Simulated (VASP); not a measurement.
## ZrSnTe: single point with PBEsol

ZrSnTe:

```xyz
6
Lattice="4.0971 0.0000 0.0000 0.0000 4.0971 0.0000 0.0000 0.0000 8.7858" Properties=species:S:1:pos:R:3 pbc="T T T"
Te    0.0518    2.0204    3.3402
Te    2.0644    0.0023    5.4633
Sn    2.0504    2.0631   -0.0074
Sn    0.0475    0.0179    0.0225
Zr   -0.0424    2.0292    6.4278
Zr    2.0384    0.0530    2.3640
```

The cell comes from a database or a generator and needn't be the stable form of this composition.

The cell isn't the ideal one: atoms moved at random, drawn with an rms of 0.05 Å.

| Item | Value |
| --- | --- |
| Program | VASP 6.6.1 |
| Task | single point |
| Functional | PBEsol |
| Potentials or basis | VASP PAW PBE potentials, release 64 (Te, Sn_d, Zr_sv) |
| Cutoff | 520 eV |
| k mesh | 7 × 7 × 3 |
| Occupations | fermi-dirac, width 0.05 eV |
| Spin | no spin polarisation |
| Ladder | free |
| Further INCAR settings | ALGO = Normal; EDIFF = 1e-07; NBANDS = 41 |

The pressure is -3.1 GPa and the largest force is 0.638 eV/Å. The band gap on the k mesh is none (metal or under the smearing width).

Forces in eV/Å, atoms in the order of the input:
```
Te  -0.290  0.325  0.193
Te  -0.129 -0.110 -0.231
Sn   0.198  0.089  0.036
Sn  -0.390 -0.090 -0.086
Zr   0.293  0.142  0.512
Zr   0.318 -0.356 -0.423
```

Stress tensor (GPa, compression positive):
```
-2.81 -0.10  0.00
-0.10 -2.91 -0.12
 0.00 -0.12 -3.49
```

Levels at points of the mesh, in eV from the Fermi level:
| k point | band 28 | band 29 | band 30 | band 31 | band 32 | band 33 | band 34 | band 35 | band 36 | band 37 |
| --- | --- | --- | --- | --- | --- | --- | --- | --- | --- | --- |
| (0.00, 0.00, 0.00) | -2.48 | -1.88 | -1.23 | -1.17 | -0.45 | -0.14 | 0.22 | 0.52 | 0.60 | 0.75 |

It took 4.2 min on 2 MPI ranks on Intel(R) Xeon(R) Platinum 8488C (Sapphire Rapids) (shared host), peak memory 0.5 GiB a rank.

Caveat: the PAW data sets were made with another functional, which shifts forces and pressure a little. The run has no spin-orbit coupling, so splittings on Te are missing.
